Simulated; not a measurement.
**Pressure against volume: InHg**

```cif
data_structure
_symmetry_space_group_name_H-M 'R-3m:H'
_symmetry_Int_Tables_number 166
_cell_length_a 3.5720
_cell_length_b 3.5720
_cell_length_c 13.1680
_cell_angle_alpha 90.000
_cell_angle_beta 90.000
_cell_angle_gamma 120.000
_cell_volume 145.50
loop_
_atom_site_label
_atom_site_type_symbol
_atom_site_symmetry_multiplicity
_atom_site_Wyckoff_symbol
_atom_site_fract_x
_atom_site_fract_y
_atom_site_fract_z
_atom_site_occupancy
In1 In 3 b 0.66667 0.33333 0.83333 1
Hg1 Hg 3 a 0.00000 0.00000 0.00000 1
```

The runs use the primitive cell with vectors (1.786, 1.031, 4.389), (-1.786, 1.031, 4.389), (0.000, -2.062, 4.389) Å, to which the k mesh refers.

It takes space group R-3m (No. 166, trigonal). The conventional cell has a = 3.572 Å, b = 3.572 Å, c = 13.168 Å, α = 90.00°, β = 90.00°, γ = 120.00°. In (site symmetry -3m) has 6 Hg at 3.01 Å as nearest neighbours. Hg (site symmetry -3m) is surrounded by 6 In at 3.01 Å.

The cell is COD entry 2106113, as deposited and not checked against the literature; nothing was relaxed.

Spin–orbit coupling is left out, though it moves levels of the heavy atoms by tenths of an eV or more.

All numbers are computed: DFT, PBEsol, all-electron LAPW, scalar-relativistic; DFT, PBEsol, PAW with the program's default frozen-core files, scalar-relativistic.

For LAPW: a Γ-centred 11×11×11 k mesh, Fermi–Dirac smearing of 0.05 eV, basis error target 1 meV/atom, no spin polarisation. PAW takes a cutoff of 420 eV at this cell (files made with PBE, cores remade for this functional). The runs share mesh, smearing and spin set-up. Plane-wave (PAW) pressures include the program's estimate of the Pulay term.

The cell above is scaled evenly, with fractional coordinates and shape held.

(1) Estimate the equilibrium volume and bulk modulus that all-electron LAPW gives for this fixed shape.

## Answers

(1) V0 = 24.55 Å³/atom, B0 = 42 GPa, B0′ = 5.5, from a third-order Birch–Murnaghan fit to these pressures:
```json
{"V/V(cell)": "0.9400", "V (Å³/atom)": "22.796", "P, LAPW (GPa)": "3.81", "P, PAW (GPa)": "3.80", "free energy over the lowest listed, PAW (meV/atom)": "19.0"}
{"V/V(cell)": "0.9600", "V (Å³/atom)": "23.281", "P, LAPW (GPa)": "2.55", "P, PAW (GPa)": "2.54", "free energy over the lowest listed, PAW (meV/atom)": "9.4"}
{"V/V(cell)": "0.9800", "V (Å³/atom)": "23.766", "P, LAPW (GPa)": "1.47", "P, PAW (GPa)": "1.46", "free energy over the lowest listed, PAW (meV/atom)": "3.4"}
{"V/V(cell)": "0.9900", "V (Å³/atom)": "24.008", "P, LAPW (GPa)": "0.99", "P, PAW (GPa)": "0.98", "free energy over the lowest listed, PAW (meV/atom)": "1.6"}
{"V/V(cell)": "1.0000", "V (Å³/atom)": "24.251", "P, LAPW (GPa)": "0.53", "P, PAW (GPa)": "0.52", "free energy over the lowest listed, PAW (meV/atom)": "0.5"}
{"V/V(cell)": "1.0100", "V (Å³/atom)": "24.493", "P, LAPW (GPa)": "0.10", "P, PAW (GPa)": "0.09", "free energy over the lowest listed, PAW (meV/atom)": "0.0"}
{"V/V(cell)": "1.0200", "V (Å³/atom)": "24.736", "P, LAPW (GPa)": "-0.31", "P, PAW (GPa)": "-0.32", "free energy over the lowest listed, PAW (meV/atom)": "0.2"}
{"V/V(cell)": "1.0400", "V (Å³/atom)": "25.221", "P, LAPW (GPa)": "-1.06", "P, PAW (GPa)": "-1.07", "free energy over the lowest listed, PAW (meV/atom)": "2.3"}
{"V/V(cell)": "1.0600", "V (Å³/atom)": "25.706", "P, LAPW (GPa)": "-1.72", "P, PAW (GPa)": "-1.72", "free energy over the lowest listed, PAW (meV/atom)": "6.5"}
```

Timing: 18 timed runs behind this (inputs of 2 atoms) took 8.4 to 62 s of wall time each (median 36 s), on one thread of Arm Neoverse V2. Launch command: `dft run input.yaml --threads 1 --pin off --max-ram 3072MiB --backend cpu --events-out ev --progress --plain --runs-dir out`. The hosts were shared, so the times are rough. The program was a development build.
